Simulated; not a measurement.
# Li2PdO2: energy and stress against strain

The task, for Li2PdO2: strain the cell along the Voigt pattern (1, 0, 0, 0, 0, 0).

Method: DFT PBEsol, scalar-relativistic, plane waves, PAW.

### 1 Starting point

Symmetry: Immm, No. 71, orthorhombic system. Conventional cell: a = 2.975 Å, b = 3.740 Å, c = 9.354 Å, α = 90.00°, β = 90.00°, γ = 90.00°. Around Li (site symmetry mm2) lie 4 O at 1.87 to 2.06 Å. Pd (site symmetry mmm) has 4 O at 2.00 Å as nearest neighbours. Around O (site symmetry mm2) lie 4 Li at 1.87 to 2.06 Å and 2 Pd at 2.00 Å.

Coordinates:

```
Li Pd O
1.0
    -1.48750    1.87000    4.67700
     1.48750   -1.87000    4.67700
     1.48750    1.87000   -4.67700
Li Pd O
2 1 2
Cartesian
  0.0000 0.0000 2.4788
  0.0000 0.0000 6.8752
  0.0000 0.0000 0.0000
  1.4875 0.0000 1.3376
  0.0000 1.8700 3.3394
```

The cell is taken as given, not relaxed at this level.

### 2 The scan: energy and stress against strain

The cell is strained by ε times the Voigt pattern (1, 0, 0, 0, 0, 0) (xx, yy, zz, yz, xz, xy; engineering shear), with fractional coordinates fixed (clamped ions). The stress on the pattern is the sum of the stress components weighted by it, tension positive.

### 3 ε = -0.1000

Input file input.yaml:

```yaml
crystal:
  lattice:
    - [-1.33875, 1.87, 4.677]
    - [1.33875, -1.87, 4.677]
    - [1.33875, 1.87, -4.677]
  atoms:
    - { symbol: Li, position: [0.265, 0.265, 0.0] }
    - { symbol: Li, position: [0.735, 0.735, 0.0] }
    - { symbol: Pd, position: [0.0, 0.0, 0.0] }
    - { symbol: O, position: [0.143, 0.643, 0.5] }
    - { symbol: O, position: [0.857, 0.357, 0.5] }
basis:
  ecutwfc: 420
kpoints:
  mp_grid: { grid: [12, 12, 12] }
hamiltonian:
  xc: pbesol
scf:
  occupations: { method: gaussian, width: 0.05 }
output:
  forces: true
  stress: true
  eigenvalues: true
```

Log (excerpt; [...] marks lines left out):

```text
Warning: RAYON_NUM_THREADS=1 ignored (pool sized by the plan → 1); use --threads N
[...]
Pseudopotentials: kind: paw
Pseudopotential: Li, paw, valence charge 3, recommended cutoff 420 eV (normal), Li.paw
Pseudopotential: Pd, paw, valence charge 18, recommended cutoff 420 eV (normal), Pd.paw
Pseudopotential: O, paw, valence charge 6, recommended cutoff 420 eV (normal), O.paw
Functional definition: PBEsol
[...]
Crystal: 5 atoms, lattice volume = 46.835 Å³
Basis set: ecut = 420 eV, 921 PW (Γ), FFT grids on a1+a3, a2+a3, a3, exchange–correlation on 50×36×72 points (8 copies of the dense FFT grid, shifted against one another)
Bands: 23, of which v1, the nominal top of the filled ones, is band 18 counted from 1 (17 counted from 0)
Symmetry: 8 space group operations
Space group: Immm (ITA 71), of the structure as read, at distance tolerance 3.6e-5 Å
k-points: 280 of 1728
[...]
SCF iter   1: F=—  HF=-8434.772136 eV  |F-HF|=—  |Δ(HF+E_count)|=         —  Δρ=1.58e-2  dr2=8.07e-2  ethr=1.77e-3  ⟨swp⟩=6.0  Hψ=29356  notcnv=0
[...]
SCF iter   7: F=-8434.747733 eV  HF=-8434.747733 eV  |F-HF|=7.35e-10  |Δ(HF+E_count)|=   7.96e-8  Δρ=3.41e-6  dr2=2.96e-9  ethr=2.78e-10  ⟨swp⟩=4.1  Hψ=20408  notcnv=0
[...]
SCF converged after 7 iterations
Free energy (F): -8434.747733 eV
[...]
E sigma→0 (E₀):  -8434.747733 eV
Fermi energy:    11.288207 eV
[...]
--- Forces (eV/Å), atoms counted from 1 ---
  atom   1  Li     0.00000000     0.00000000     1.62150183
  atom   2  Li     0.00000000     0.00000000    -1.62150183
  atom   3  Pd     0.00000000     0.00000000     0.00000000
  atom   4  O      0.00000000     0.00000000     2.97728618
  atom   5  O      0.00000000     0.00000000    -2.97728618
[...]
--- Stress (GPa, compression-positive) ---
       60.568730       0.000000       0.000000
        0.000000       1.123805       0.000000
        0.000000       0.000000      37.867696
  P = ⅓ Tr σ = 33.1867 GPa (331.867 kbar)
--- Band table (eV; the first three rows and the last of 280) ---
  k-point 0: bands = ["-74.4888", "-40.6525", "-40.4687", "-39.6186", "-34.2978", "-34.0517", "-9.6908", "-8.5075", "2.1002", "3.0436", "3.8860", "6.2708", "6.7135", "6.7354", "7.0414", "8.0516", "8.6677", "9.6500", "12.4513", "13.7264", "14.6087", "19.6490"]
[...]
```

Run time: 11 s. Hardware: 1 thread of an Arm CPU, shared host; peak memory 0.48 GiB.

### 4 Point ε = 0.0750

Changes to input.yaml since step 3:

```diff
@@ -2,5 +2,5 @@
   lattice:
-    - [-1.33875, 1.87, 4.677]
-    - [1.33875, -1.87, 4.677]
-    - [1.33875, 1.87, -4.677]
+    - [-1.5990625, 1.87, 4.677]
+    - [1.5990625, -1.87, 4.677]
+    - [1.5990625, 1.87, -4.677]
   atoms:
```

Log (excerpt; [...] marks lines left out):

```text
[...]
SCF converged after 7 iterations
Free energy (F): -8435.667319 eV
[...]
E sigma→0 (E₀):  -8435.667319 eV
Fermi energy:    7.500213 eV
[...]
--- Forces (eV/Å), atoms counted from 1 ---
  atom   1  Li     0.00000000     0.00000000     0.82147952
  atom   2  Li     0.00000000     0.00000000    -0.82147952
  atom   3  Pd     0.00000000     0.00000000     0.00000000
  atom   4  O      0.00000000     0.00000000     0.06352708
  atom   5  O      0.00000000     0.00000000    -0.06352708
[...]
--- Stress (GPa, compression-positive) ---
      -15.709511       0.000000       0.000000
        0.000000      -3.668203       0.000000
        0.000000       0.000000      -3.994083
  P = ⅓ Tr σ = -7.7906 GPa (-77.906 kbar)
--- Band table (eV; the first three rows and the last of 280) ---
  k-point 0: bands = ["-76.8728", "-42.9624", "-42.9005", "-41.9564", "-36.6686", "-36.5395", "-10.8708", "-9.9978", "1.2629", "1.2864", "3.0141", "4.4102", "4.7086", "4.8973", "5.1998", "5.8678", "5.9993", "6.7364", "8.6743", "10.1319", "12.1468", "17.6065"]
[...]
```

Run time: 15 s. Hardware: 1 thread of an Arm CPU, shared host; peak memory 0.52 GiB.

### 5 ε = -0.0500

Changes to input.yaml since step 4:

```diff
@@ -2,5 +2,5 @@
   lattice:
-    - [-1.5990625, 1.87, 4.677]
-    - [1.5990625, -1.87, 4.677]
-    - [1.5990625, 1.87, -4.677]
+    - [-1.413125, 1.87, 4.677]
+    - [1.413125, -1.87, 4.677]
+    - [1.413125, 1.87, -4.677]
   atoms:
```

Log (excerpt; [...] marks lines left out):

```text
Warning: RAYON_NUM_THREADS=1 ignored (pool sized by the plan → 1); use --threads N
[...]
[... 5 set-up lines as earlier in the session ...]
[...]
Crystal: 5 atoms, lattice volume = 49.437 Å³
Basis set: ecut = 420 eV, 969 PW (Γ), FFT grids on a1+a3, a2+a3, a3, exchange–correlation on 50×40×72 points (8 copies of the dense FFT grid, shifted against one another)
Bands: 23, of which v1, the nominal top of the filled ones, is band 18 counted from 1 (17 counted from 0)
[... 1 set-up line as earlier in the session ...]
Space group: Immm (ITA 71), of the structure as read, at distance tolerance 3.7e-5 Å
k-points: 280 of 1728
[...]
SCF iter   1: F=—  HF=-8435.497927 eV  |F-HF|=—  |Δ(HF+E_count)|=         —  Δρ=1.39e-2  dr2=6.93e-2  ethr=1.77e-3  ⟨swp⟩=6.0  Hψ=29139  notcnv=0
[...]
SCF iter   7: F=-8435.477806 eV  HF=-8435.477806 eV  |F-HF|=3.97e-9  |Δ(HF+E_count)|=   3.58e-7  Δρ=5.50e-6  dr2=5.89e-9  ethr=2.78e-10  ⟨swp⟩=5.6  Hψ=24969  notcnv=0
[...]
SCF converged after 7 iterations
Free energy (F): -8435.477806 eV
[...]
E sigma→0 (E₀):  -8435.477806 eV
Fermi energy:    10.089736 eV
[...]
--- Forces (eV/Å), atoms counted from 1 ---
  atom   1  Li     0.00000000     0.00000000     1.25076820
  atom   2  Li     0.00000000     0.00000000    -1.25076820
  atom   3  Pd     0.00000000     0.00000000     0.00000000
  atom   4  O      0.00000000     0.00000000     1.71619054
  atom   5  O      0.00000000     0.00000000    -1.71619054
[...]
--- Stress (GPa, compression-positive) ---
       30.703275       0.000000       0.000000
        0.000000      -0.442734       0.000000
        0.000000       0.000000      18.354084
  P = ⅓ Tr σ = 16.2049 GPa (162.049 kbar)
--- Band table (eV; the first three rows and the last of 280) ---
[... band rows left out ...]
[...]
```

It took 12 s on 1 thread of an Arm CPU, shared host; peak memory 0.49 GiB.

### 6 At ε = 0.0250

Changes to input.yaml since step 5:

```diff
@@ -2,5 +2,5 @@
   lattice:
-    - [-1.413125, 1.87, 4.677]
-    - [1.413125, -1.87, 4.677]
-    - [1.413125, 1.87, -4.677]
+    - [-1.5246875, 1.87, 4.677]
+    - [1.5246875, -1.87, 4.677]
+    - [1.5246875, 1.87, -4.677]
   atoms:
```

Log (excerpt; [...] marks lines left out):

```text
Warning: RAYON_NUM_THREADS=1 ignored (pool sized by the plan → 1); use --threads N
[...]
[... 5 set-up lines as earlier in the session ...]
[...]
Crystal: 5 atoms, lattice volume = 53.340 Å³
Basis set: ecut = 420 eV, 1057 PW (Γ), FFT grids on a1+a3, a2+a3, a3, exchange–correlation on 50×48×72 points (8 copies of the dense FFT grid, shifted against one another)
Bands: 23, of which v1, the nominal top of the filled ones, is band 18 counted from 1 (17 counted from 0)
[... 1 set-up line as earlier in the session ...]
Space group: Immm (ITA 71), of the structure as read, at distance tolerance 3.8e-5 Å
k-points: 280 of 1728
[...]
SCF iter   1: F=—  HF=-8435.828124 eV  |F-HF|=—  |Δ(HF+E_count)|=         —  Δρ=1.25e-2  dr2=6.32e-2  ethr=1.77e-3  ⟨swp⟩=5.9  Hψ=28984  notcnv=0
[...]
SCF iter   7: F=-8435.810521 eV  HF=-8435.810521 eV  |F-HF|=4.81e-9  |Δ(HF+E_count)|=   4.72e-7  Δρ=3.14e-6  dr2=1.78e-9  ethr=2.78e-10  ⟨swp⟩=5.0  Hψ=24028  notcnv=0
[...]
SCF converged after 7 iterations
Free energy (F): -8435.810521 eV
[...]
E sigma→0 (E₀):  -8435.810521 eV
Fermi energy:    8.460046 eV
[...]
--- Forces (eV/Å), atoms counted from 1 ---
  atom   1  Li     0.00000000     0.00000000     0.92648515
  atom   2  Li     0.00000000     0.00000000    -0.92648515
  atom   3  Pd     0.00000000     0.00000000     0.00000000
  atom   4  O      0.00000000     0.00000000     0.51030633
  atom   5  O      0.00000000     0.00000000    -0.51030633
[...]
--- Stress (GPa, compression-positive) ---
       -1.146426       0.000000       0.000000
        0.000000      -2.494623       0.000000
        0.000000       0.000000       1.633576
  P = ⅓ Tr σ = -0.6692 GPa (-6.692 kbar)
--- Band table (eV; the first three rows and the last of 280) ---
[... band rows left out ...]
[...]
```

It took 13 s on 1 thread of an Arm CPU, shared host; peak memory 0.51 GiB.

### 7 All points together

The scan, with free energies counted from the undisturbed cell:

```
      ε  ΔE (meV/atom)  stress on the pattern (GPa)  pressure (GPa)  gap on the mesh (eV)
-0.1000          207.2                       -60.57            33.2                  1.88
-0.0500           61.2                       -30.70            16.2                  1.60
 0.0000            0.0                        -8.00             4.0                  1.34
 0.0250           -5.4                         1.15            -0.7                  1.18
 0.0750           23.3                        15.71            -7.8                  0.87
```

### 8 Summary of results

| quantity | value |
| --- | --- |
| slope of the stress at ε = 0, from the points at -0.0500, 0 and 0.0250 | 395 GPa |

What this shows: The step is wide, so higher orders mix in. The reference stands under 4.0 GPa, so this is no zero-stress constant. The undisturbed cell is not the lowest point: the energy is 5.4 meV/atom lower at ε = 0.0250; the cell was taken as given and not relaxed at this level. The gap on the mesh stays between 0.87 and 1.88 eV.
